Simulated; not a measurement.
Calculated 11B NMR of the central transition for KB₃O₅

Cell: a computed structure from the Materials Project (it need not be an observed phase).

```cif
data_KB3O5
_symmetry_space_group_name_H-M 'C2/c'
_symmetry_Int_Tables_number 15
_cell_length_a 9.7021
_cell_length_b 8.8502
_cell_length_c 9.1909
_cell_angle_alpha 90.000
_cell_angle_beta 104.150
_cell_angle_gamma 90.000
loop_
_atom_site_label
_atom_site_type_symbol
_atom_site_symmetry_multiplicity
_atom_site_Wyckoff_symbol
_atom_site_fract_x
_atom_site_fract_y
_atom_site_fract_z
K K 8 f 0.4218 0.8380 0.0587
B5 B 8 f 0.7920 0.0015 0.2603
B9 B 8 f 0.6737 0.2423 0.3179
B13 B 8 f 0.0763 0.9582 0.4358
O17 O 8 f 0.9186 0.0137 0.3992
O21 O 8 f 0.8341 0.0524 0.1270
O25 O 8 f 0.2524 0.8405 0.2534
O29 O 8 f 0.6759 0.0882 0.2950
O33 O 8 f 0.5870 0.2978 0.4054
```

One atom of each set is listed; the run and its k-mesh use a cell of 36 atoms with edges of 6.57, 6.57, 9.19 Å.

Level of theory: DFT, PBE, plane waves and PAW, scalar-relativistic, 420 eV cutoff, Γ-centred 4×4×3 k-points, Fermi–Dirac smearing 0.02 eV.

11B has I = 3/2 and Q = 40.59 mb (Pyykkö 2018); at 9.4 T its Larmor frequency is ν₀ = 128.4 MHz. Only the quadrupole interaction is simulated: positions count from each site's isotropic chemical shift, and J coupling is left out, as are shift anisotropy and dipolar coupling, which fast spinning averages.

**Question.** What does the 11B spectrum (fast magic-angle spinning) show for each site?

**Answer.** 

```json
{"site": "B5", "first shell": "4 O at 1.46–1.54 Å", "C_Q (MHz)": "0.677", "η": "0.37", "P_Q (MHz)": "0.692", "δ_QIS (ppm)": "-0.727", "breadth (kHz)": "0.216"}
{"site": "B9", "first shell": "3 O at 1.38–1.39 Å", "C_Q (MHz)": "2.37", "η": "0.11", "P_Q (MHz)": "2.38", "δ_QIS (ppm)": "-8.57", "breadth (kHz)": "2.43"}
{"site": "B13", "first shell": "4 O at 1.42–1.56 Å", "C_Q (MHz)": "0.803", "η": "0.83", "P_Q (MHz)": "0.890", "δ_QIS (ppm)": "-1.20", "breadth (kHz)": "0.348"}
```

δ_QIS = −(ν_Q²/30ν₀²)[I(I+1) − 3/4](1 + η²/3) × 10⁶ ppm with ν_Q = 3|C_Q|/[2I(2I−1)]; it falls as 1/B₀² in ppm, and the breadth as 1/B₀ in kHz.

At B9 V_zz stands upright on the plane through its three neighbours (within 3°).

The run took 1.7 min of wall time (1.7 min of CPU time) and 0.97 GiB at its peak, on 1 thread of Arm Neoverse V2 (aarch64; 8 cores open to the job, memory cap 2.5 GiB, no GPU), a shared host with a load of 0.5 a core.
